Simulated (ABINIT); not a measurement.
# ZrO2: band structure with PBEsol

Crystal: ZrO2.

```xyz
3
Lattice="0.0000 2.5451 2.5451 2.5451 0.0000 2.5451 2.5451 2.5451 0.0000" Properties=species:S:1:pos:R:3 pbc="T T T"
Zr    0.0000    0.0000    0.0000
O     3.8176    3.8176    3.8176
O     1.2725    1.2725    1.2725
```

Measurements of this composition are mostly on another form, of space group No. 14.

```
Program             : ABINIT 10.8.3 (patched build)
Task                : band structure
Functional          : PBEsol
Potentials or basis : PseudoDojo NC SR PBEsol v0.4.1 standard
Cutoff              : 1143 eV
k mesh              : 9 × 9 × 9
Occupations         : fermi-dirac, width 0.05 eV
Spin                : no spin polarisation
```

| Item | Value |
| --- | --- |
| Pressure | -4.1 GPa |
| Band gap on the k mesh | 3.34 eV, indirect (least direct gap 3.83 eV) |
| Band gap along the path | 3.29 eV, indirect (least direct gap 3.71 eV) |
| Valence electrons inside the program's atomic spheres | Zr 8.23; O 6.32 |

Levels at the corners of the path, in eV from the valence-band top:
```tsv
point	band 8	band 9	band 10	band 11	band 12	band 13	band 14	band 15	band 16	band 17
Γ	-5.27	-5.27	-0.54	-0.54	-0.54	3.29	3.29	6.40	9.39	9.39
X	-3.17	-3.17	-1.53	-1.53	0.00	3.71	4.71	5.84	7.28	7.28
W	-4.71	-2.40	-2.40	-1.39	-0.20	4.38	4.54	6.29	6.29	7.42
K	-3.65	-3.11	-2.23	-1.22	-0.34	3.96	4.71	6.16	6.71	7.55
Γ	-5.27	-5.27	-0.54	-0.54	-0.54	3.29	3.29	6.40	9.39	9.39
L	-4.26	-2.56	-2.51	-1.66	-1.66	3.95	3.95	6.10	8.47	8.47
U	-3.65	-3.11	-2.23	-1.22	-0.34	3.96	4.71	6.16	6.71	7.55
W	-4.71	-2.40	-2.40	-1.39	-0.20	4.38	4.54	6.29	6.29	7.42
L	-4.26	-2.56	-2.51	-1.66	-1.66	3.95	3.95	6.10	8.47	8.47
K	-3.65	-3.11	-2.23	-1.22	-0.34	3.96	4.71	6.16	6.71	7.55
```

Wall time 2.5 min on 1 thread of Arm Neoverse V1 (shared host), peak memory 0.17 GiB.

A hybrid or GW would open this gap; PBEsol tends to underestimate it.
